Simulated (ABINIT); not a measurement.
# Bi2Te2Se (R-3m) in ABINIT: further runs

Aim: see how the results for Bi2Te2Se move with the level of theory and the settings. Levels: PBEsol, PBE. Tasks: single point.

Everything below comes from runs of ABINIT 10.8.3 (patched build). Logs are shortened: lines on timing, memory, paths and dates and some standing lists are left out, and cuts for length are marked. The log counts tension as positive stress, the text compression.

**1. The undisturbed crystal**

It takes space group R-3m (No. 166, trigonal). Conventional cell: a = 4.322 Å, b = 4.322 Å, c = 31.757 Å, α = 90.00°, β = 90.00°, γ = 120.00°. Around Bi (site symmetry 3m) lie 3 Te at 3.05 Å and 3 Se at 3.11 Å. Around Te (site symmetry 3m) lie 3 Bi at 3.05 Å. Se (site symmetry -3m) has 6 Bi at 3.11 Å as nearest neighbours.

The cell is a database's computed one.

**2. Single point, PBEsol (atoms moved at random, drawn with an rms of 0.05 Å)**

Contents of run.abi:

```
# Pseudopotentials
pp_dirpath "./"
pseudos "Bi.GGA_PBE-JTH.xml, Te.GGA_PBE-JTH.xml, Se.GGA_PBE-JTH.xml"

# Structure
acell 3*1.0 Angstrom
rprim
     2.1609687617     1.2476358963    10.5855712543
    -2.1609687617     1.2476358963    10.5855712543
     0.0000000000    -2.4952717926    10.5855712543
ntypat 3
znucl 83 52 34
natom 5
typat 1 1 2 2 3
xred
     0.3989950000     0.3906490000     0.3855170000
     0.6145010000     0.6072130000     0.5992070000
     0.7805280000     0.7769870000     0.7855530000
     0.2121070000     0.2236630000     0.2210960000
    -0.0053750000    -0.0001770000     0.0080720000
chkprim 0
chksymtnons 0
tolsym 1.0e-6

# Plane-wave basis
ecut 22.0
pawecutdg 44.0
pawxcdev 0

# k points
kptopt 1
ngkpt 7 7 7
nshiftk 1
shiftk 0.0 0.0 0.0

# Exchange and correlation
ixc -116133

# Bands and occupations
nband 29
occopt 3
tsmear 0.00183747

# SCF cycle
nstep 100
tolvrs 1.0e-9

# Output
iomode 3
prtwf 0
prtden 0
prteig 0
prtebands 0
```

Potentials or basis: JTH PAW PBE v2.0.

Launch:

```
$ mpirun --bind-to none -np 4 abinit run.abi > log 2>&1
```

run.abo:

```text
.Version 10.8.3 of ABINIT
 Symmetries : space group P1 (#  1); Bravais aP (primitive triclinic)
================================================================================
 Values of the parameters that define the memory need of the present run
     intxc =       0    ionmov =       0      iscf =      17    lmnmax =      18
     lnmax =       6     mgfft =      90  mpssoang =       3    mqgrid =    3001
     natom =       5  nloc_mem =       2    nspden =       1   nspinor =       1
    nsppol =       1      nsym =       1    n1xccc =       1    ntypat =       3
    occopt =       3   xclevel =       2
       mpw =        5727          nfft =      729000          nkpt =         172
Pmy_natom=         2
 PAW method is used; the additional fine FFT grid is defined by:
   mgfftf=       125    nfftf =   1953125
================================================================================
================================================================================

--------------------------------------------------------------------------------
------------- Echo of variables that govern the present computation ------------
--------------------------------------------------------------------------------
 -outvars: echo values of preprocessed input variables --------
            acell      1.8897261259E+00  1.8897261259E+00  1.8897261259E+00 Bohr
              amu      2.08980370E+02  1.27600000E+02  7.89600000E+01
          chkprim           0
      chksymtnons           0
             ecut      2.20000000E+01 Hartree
                       outvar_i_n : Printing only first  50 k-points.
              ixc     -116133
                       outvar_i_n : Printing only first  50 k-points.
         kptrlatt        7    0    0      0    7    0      0    0    7
          kptrlen      5.71709478E+01
            natom           5
            nband          29
            ngfft          90      90      90
          ngfftdg         125     125     125
             nkpt         172
            nstep         100
             nsym           1
           ntypat           3
                       prtocc : prtvol=0, do not print more k-points.
           occopt           3
        pawecutdg      4.40000000E+01 Hartree
         pawxcdev           0
           prtden           0
        prtebands           0
           prteig           0
            prtwf           0
            rprim      2.1609687617E+00  1.2476358963E+00  1.0585571254E+01
                      -2.1609687617E+00  1.2476358963E+00  1.0585571254E+01
                       0.0000000000E+00 -2.4952717926E+00  1.0585571254E+01
          spgroup           1
           tolsym      1.00000000E-06
           tolvrs      1.00000000E-09
           tsmear      1.83747000E-03 Hartree
            typat      1  1  2  2  3
           useylm           1
                       outvars : Printing only first  50 k-points.
           xangst      1.8035445285E-02  2.3218504030E-02  1.2439750501E+01
                       1.5749140335E-02  2.9069916384E-02  1.9275488994E+01
                       7.6519903852E-03 -1.6956619467E-02  2.4802713268E+01
                      -2.4972155010E-02 -8.0123177260E-03  6.9533018475E+00
                      -1.1232715623E-02 -2.7068708406E-02  2.6675639561E-02
            xcart      3.4082052148E-02  4.3876613670E-02  2.3507721521E+01
                       2.9761561952E-02  5.4934180468E-02  3.6425395142E+01
                       1.4460166146E-02 -3.2043366813E-02  4.6870335255E+01
                      -4.7190533743E-02 -1.5141086136E-02  1.3139836163E+01
                      -2.1226756178E-02 -5.1152445470E-02  5.0409653003E-02
             xred      3.9899500000E-01  3.9064900000E-01  3.8551700000E-01
                       6.1450100000E-01  6.0721300000E-01  5.9920700000E-01
                       7.8052800000E-01  7.7698700000E-01  7.8555300000E-01
                       2.1210700000E-01  2.2366300000E-01  2.2109600000E-01
                      -5.3750000000E-03 -1.7700000000E-04  8.0720000000E-03
            znucl       83.00000   52.00000   34.00000

================================================================================

 chkinp: Checking input parameters for consistency.

================================================================================
== DATASET  1 ==================================================================

--- !DatasetInfo
iteration_state: {dtset: 1, }
dimensions: {natom: 5, nkpt: 172, mband: 29, nsppol: 1, nspinor: 1, nspden: 1, mpw: 5727, }
cutoff_energies: {ecut:  22.0, pawecutdg:  44.0, }
electrons: {nelect:   4.80000000E+01, charge:   0.00000000E+00, occopt:   3.00000000E+00, tsmear:   1.83747000E-03, }
meta: {optdriver: 0, ionmov: 0, optcell: 0, iscf: 17, paral_kgb: 0, }
...

 Real(R)+Recip(G) space primitive vectors, cartesian coordinates (Bohr,Bohr^-1):
 R(1)=  4.0836391  2.3576901 20.0038306  G(1)=  0.1224398  0.0706907  0.0166635
[... 121 lines left out ...]

 ----iterations are completed or convergence reached----

 Mean square residual over all n,k,spin=   60.265E-08; max=  19.673E-05
 reduced coordinates (array xred) for    5 atoms
       0.398995000000      0.390649000000      0.385517000000
       0.614501000000      0.607213000000      0.599207000000
       0.780528000000      0.776987000000      0.785553000000
       0.212107000000      0.223663000000      0.221096000000
      -0.005375000000     -0.000177000000      0.008072000000
 rms dE/dt=  6.6611E-02; max dE/dt=  7.1440E-02; dE/dt below (all hartree)
    1      -0.010797388164     -0.012713469372     -0.023545155162
    2      -0.109375530659     -0.126051016226     -0.128484108381
    3       0.035959902814      0.033162986525      0.043479179643
    4       0.019908363997      0.039174334266      0.037469334916
    5       0.064661593671      0.066786326546      0.071440491598

 cartesian coordinates (angstrom) at end:
    1      0.01803544528515     0.02321850403014    12.43975050077444
    2      0.01574914033527     0.02906991638379    19.27548899395121
    3      0.00765199038518    -0.01695661946661    24.80271326767019
    4     -0.02497215501021    -0.00801231772604     6.95330184752702
    5     -0.01123271562332    -0.02706870840612     0.02667563956084

 cartesian forces (hartree/bohr) at end:
    1     -0.00023465898493    -0.00166689483247     0.00078770216477
    2     -0.00204179765489    -0.00152284261880     0.00606760162648
    3     -0.00034250826514     0.00126075328368    -0.00187275631134
    4      0.00235886737995     0.00112082124184    -0.00160530693864
    5      0.00026009752500     0.00080816292574    -0.00337724054127
 frms,max,avg= 2.2135329E-03 6.0676016E-03   5.437E-08  4.781E-08 -3.585E-06 h/b

 cartesian forces (eV/Angstrom) at end:
    1     -0.01206665016510    -0.08571517860909     0.04050527389552
    2     -0.10499345685375    -0.07830771595283     0.31200862046779
    3     -0.01761248313309     0.06483054046829    -0.09630100147393
    4      0.12129783766187     0.05763494556609    -0.08254820177476
    5      0.01337475249006     0.04155740852755    -0.17366469111462
 frms,max,avg= 1.1382444E-01 3.1200862E-01   2.796E-06  2.459E-06 -1.844E-04 e/A
 length scales=  1.889726125908  1.889726125908  1.889726125908 bohr
              =  1.000000000000  1.000000000000  1.000000000000 angstroms
 Fermi (or HOMO) energy (hartree) =  -0.02433   Average Vxc (hartree)=  -0.33009
 Eigenvalues (hartree) for nkpt= 172  k points:
 kpt#   1, nband= 29, wtk=  0.00292, kpt=  0.0000  0.0000  0.0000 (reduced coord)
  -0.87064   -0.87062   -0.87033   -0.87012   -0.87009   -0.86701   -0.86700   -0.86670
  -0.86647   -0.86647   -0.52848   -0.48874   -0.45610   -0.35168   -0.33645   -0.10153
  -0.09547   -0.09424   -0.09337   -0.07398   -0.06993   -0.05539   -0.05280   -0.03275
  -0.01731    0.01658    0.01922    0.04646    0.05954
      occupation numbers for kpt#   1
   2.00000    2.00000    2.00000    2.00000    2.00000    2.00000    2.00000    2.00000
   2.00000    2.00000    2.00000    2.00000    2.00000    2.00000    2.00000    2.00000
   2.00000    2.00000    2.00000    2.00000    2.00000    2.00000    2.00000    1.97969
   0.04290    0.00000    0.00000    0.00000    0.00000
 prteigrs : prtvol=0 or 1, do not print more k-points.

--- !EnergyTerms
iteration_state     : {dtset: 1, }
comment             : Components of total free energy in Hartree
kinetic             :  1.76030406831576E+01
hartree             :  6.22953168885512E+01
xc                  : -1.92810103199267E+01
Ewald energy        : -1.05322908934458E+02
psp_core            :  1.27708640326082E+01
local_psp           : -1.79037845403153E+02
PAW spherical_terms :  4.02801206441390E+01
internal            : -1.70692422409081E+02
'-kT*entropy'       : -3.66311404979484E-06
total_energy        : -1.70692426072195E+02
total_energy_eV     : -4.64477753511407E+03
...

--- !EnergyTermsDC
iteration_state     : {dtset: 1, }
comment             : '"Double-counting" decomposition of free energy'
band_energy         : -2.36888888112683E+01
Ewald energy        : -1.05322908934458E+02
psp_core            :  1.27708640326082E+01
xc_dc               : -6.63767310720756E+01
PAW spherical_terms :  1.19252390689864E+01
internal            : -1.70692425716207E+02
'-kT*entropy'       : -3.66311404979484E-06
total_energy_dc     : -1.70692429379321E+02
total_energy_dc_eV  : -4.64477762510555E+03
...

--- !EnergyTermsWithPAWCore
iteration_state     : {dtset: 1, }
comment             : 'Components of total free energy, including PAW core contributions'
Total energy        : -5.90625378632020E+04
Total energy DC     : -5.90625378665091E+04
Total energy (eV)   : -1.60717353046347E+06
Total energy DC (eV): -1.60717353055346E+06
...

 Cartesian components of stress tensor (hartree/bohr^3)
  sigma(1 1)=  5.11026983E-05  sigma(3 2)= -4.59044268E-07
  sigma(2 2)=  5.10557577E-05  sigma(3 1)=  9.98657637E-06
  sigma(3 3)=  5.81224947E-05  sigma(2 1)= -5.27564845E-06

-Cartesian components of stress tensor (GPa)         [Pressure= -1.5719E+00 GPa]
- sigma(1 1)=  1.50349329E+00  sigma(3 2)= -1.35055486E-02
- sigma(2 2)=  1.50211225E+00  sigma(3 1)=  2.93815221E-01
- sigma(3 3)=  1.71002283E+00  sigma(2 1)= -1.55214936E-01

== END DATASET(S) ==============================================================
================================================================================

 -outvars: echo values of variables after computation  --------
            acell      1.8897261259E+00  1.8897261259E+00  1.8897261259E+00 Bohr
           etotal     -1.7069242938E+02
            fcart     -2.3465898493E-04 -1.6668948325E-03  7.8770216477E-04
                      -2.0417976549E-03 -1.5228426188E-03  6.0676016265E-03
                      -3.4250826514E-04  1.2607532837E-03 -1.8727563113E-03
                       2.3588673800E-03  1.1208212418E-03 -1.6053069386E-03
                       2.6009752500E-04  8.0816292574E-04 -3.3772405413E-03
            rprim      2.1609687617E+00  1.2476358963E+00  1.0585571254E+01
                      -2.1609687617E+00  1.2476358963E+00  1.0585571254E+01
                       0.0000000000E+00 -2.4952717926E+00  1.0585571254E+01
           strten      5.1102698342E-05  5.1055757721E-05  5.8122494657E-05
                      -4.5904426811E-07  9.9865763725E-06 -5.2756484544E-06
           xangst      1.8035445285E-02  2.3218504030E-02  1.2439750501E+01
                       1.5749140335E-02  2.9069916384E-02  1.9275488994E+01
                       7.6519903852E-03 -1.6956619467E-02  2.4802713268E+01
                      -2.4972155010E-02 -8.0123177260E-03  6.9533018475E+00
                      -1.1232715623E-02 -2.7068708406E-02  2.6675639561E-02
             xred      3.9899500000E-01  3.9064900000E-01  3.8551700000E-01
                       6.1450100000E-01  6.0721300000E-01  5.9920700000E-01
                       7.8052800000E-01  7.7698700000E-01  7.8555300000E-01
                       2.1210700000E-01  2.2366300000E-01  2.2109600000E-01
                      -5.3750000000E-03 -1.7700000000E-04  8.0720000000E-03
 Calculation completed.
```

Wall time 12 min (4 MPI ranks of AMD EPYC 9R45 (Zen 5), shared host); peak memory 3.9 GiB.

What came out:

```
Free energy                                           : -4644.7776 eV
Pressure                                              : -1.6 GPa
Largest force                                         : 0.338 eV/Å
Band gap on the k mesh                                : 0.42 eV, direct
Valence electrons inside the program's atomic spheres : Bi 12.07; Te 3.09; Se 3.88
```

Forces in eV/Å, atoms in the order of the input:
```
Bi  -0.012 -0.086  0.041
Bi  -0.105 -0.078  0.312
Te  -0.018  0.065 -0.096
Te   0.121  0.058 -0.083
Se   0.013  0.042 -0.174
```

Levels at points of the mesh, in eV from the valence-band top:
```
           k point  band 20  band 21  band 22  band 23  band 24  band 25  band 26  band 27  band 28  band 29
(0.00, 0.00, 0.00)    -1.12    -1.01    -0.62    -0.55     0.00     0.42     1.34     1.41     2.16     2.51
```

Caveat: the PAW data sets were made with another functional, which shifts forces and pressure a little; spin-orbit coupling is left out, which as a rule narrows the gap of such compounds by several tenths of an eV; an odd mesh through Γ misses points on the zone boundary, where band edges often lie.

**3. Single point, PBE (atoms moved at random, drawn with an rms of 0.05 Å)**

run.abi: that of step 2 with these lines changed.

```diff
@@ -36,3 +36,3 @@
 # Exchange and correlation
-ixc -116133
+ixc 11
 
@@ -50,4 +50,8 @@
 prtwf 0
-prtden 0
 prteig 0
 prtebands 0
+enunit 2
+prtden 1
+prtvha 1
+prtvclmb 1
+prtpot 1
```

Potentials or basis: JTH PAW PBE v2.0.

Launch:

```
$ mpirun --bind-to none -np 4 abinit run.abi > log 2>&1
```

It took 12 min on 4 MPI ranks of AMD EPYC 9R45 (Zen 5), shared host; peak memory 3.9 GiB.

The run converged. Its results:

```
Free energy                                           : -4641.8597 eV
Pressure                                              : 0.7 GPa
Largest force                                         : 0.349 eV/Å
Band gap on the k mesh                                : 0.49 eV, direct
Valence electrons inside the program's atomic spheres : Bi 12.07; Te 3.10; Se 3.90
```

Forces in eV/Å, atoms in the order of the input:
```
Bi  -0.015 -0.092  0.051
Bi  -0.111 -0.085  0.320
Te  -0.018  0.069  0.056
Te   0.127  0.061 -0.241
Se   0.017  0.048 -0.186
```

Stress tensor (GPa, compression positive):
```
 0.81  0.16 -0.30
 0.16  0.81  0.01
-0.30  0.01  0.58
```

Levels at points of the mesh, in eV from the valence-band top:
```tsv
k point	band 21	band 22	band 23	band 24	band 25	band 26	band 27	band 28
(0.00, 0.00, 0.00)	-1.02	-0.63	-0.56	0.00	0.49	1.36	1.43	2.19
```

Caveat: spin-orbit coupling is left out, which as a rule narrows the gap of such compounds by several tenths of an eV; an odd mesh through Γ misses points on the zone boundary, where band edges often lie.
